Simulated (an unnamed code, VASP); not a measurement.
Two plane-wave programs on Li2O

Contents of INCAR:

```
SYSTEM = Li2O
ALGO = Normal ; EDIFF = 1E-7
ENCUT = 520 ; GGA = PE
ISIF = 2 ; ISMEAR = -1
LASPH = .TRUE. ; LCHARG = .FALSE.
LREAL = .FALSE. ; LWAVE = .FALSE.
NBANDS = 13 ; NELM = 60
PREC = Accurate ; SIGMA = 0.05
```

Contents of KPOINTS:

```
k-points
0
G
  10 10 10
  0 0 0
```

POSCAR

```
Li2O
1.0
    0.0000000000      2.3268543819      2.3268543819
    2.3268543819      0.0000000000      2.3268543819
    2.3268543819      2.3268543819      0.0000000000
O Li
1 2
Direct
   -0.0148270000      0.0070780000      0.0158070000
    0.2570830000      0.2347420000      0.2750520000
    0.7512980000      0.7399790000      0.7535160000
```

File input.yaml:

```yaml
crystal:
  lattice:
    - [0.0, 2.3268543819, 2.3268543819]
    - [2.3268543819, 0.0, 2.3268543819]
    - [2.3268543819, 2.3268543819, 0.0]
  atoms:
    - { symbol: O, position: [-0.014827, 0.007078, 0.015807] }
    - { symbol: Li, position: [0.257083, 0.234742, 0.275052] }
    - { symbol: Li, position: [0.751298, 0.739979, 0.753516] }
hamiltonian:
  xc: pbe
  pseudopotentials: { kind: paw }
kpoints:
  mp_grid: { grid: [10, 10, 10] }
scf:
  occupations: { method: fermi_dirac, width: 0.05 }
output:
  forces: true
  stress: true
  eigenvalues: true
```

Change from the starting cell: atoms moved at random, drawn with an rms of 0.05 Å.

Alike in both runs: task single point; functional PBE; k mesh 10 × 10 × 10; occupations fermi-dirac, width 0.05 eV; no spin polarisation.

|  | VASP | unnamed code |
| --- | --- | --- |
| version | VASP 6.6.1 | unnamed code |
| potentials or method | VASP PAW PBE potentials, release 64 (O, Li_sv) | unnamed-code PAW |
| plane-wave cutoff (eV) | 520 | 420 |
| valence electrons in the cell | 12 | 12 |

```csv
,VASP,unnamed code,unnamed code less VASP
gap on the k mesh at the Fermi level (eV),4.86,4.88,+0.019
least direct gap on the mesh (eV),5.04,5.03,-0.011
rms of the force components (eV/Å),0.172,0.166,-0.0057
```

Atom by atom the forces differ by 0.006 eV/Å (rms over components).

 A k mesh can miss the band edges.

Cost of the runs:

|  | VASP | unnamed code |
| --- | --- | --- |
| wall time | not given | 20 s |
| run on | 1 core | 1 thread |
| processor | AMD EPYC 7R13 (Zen 3) | Intel Xeon at 2.3 GHz |
| launch command | `mpirun -np 1 vasp_std > vasp.out` | `dft run input.yaml --threads 1 --pin off --max-ram 3584MiB --backend cpu --events-out ev --progress --plain --runs-dir out` |

Each time is that of a single run on a shared host, so it is rough. A run may also have computed things that aren't shown. The unnamed code was a development build.
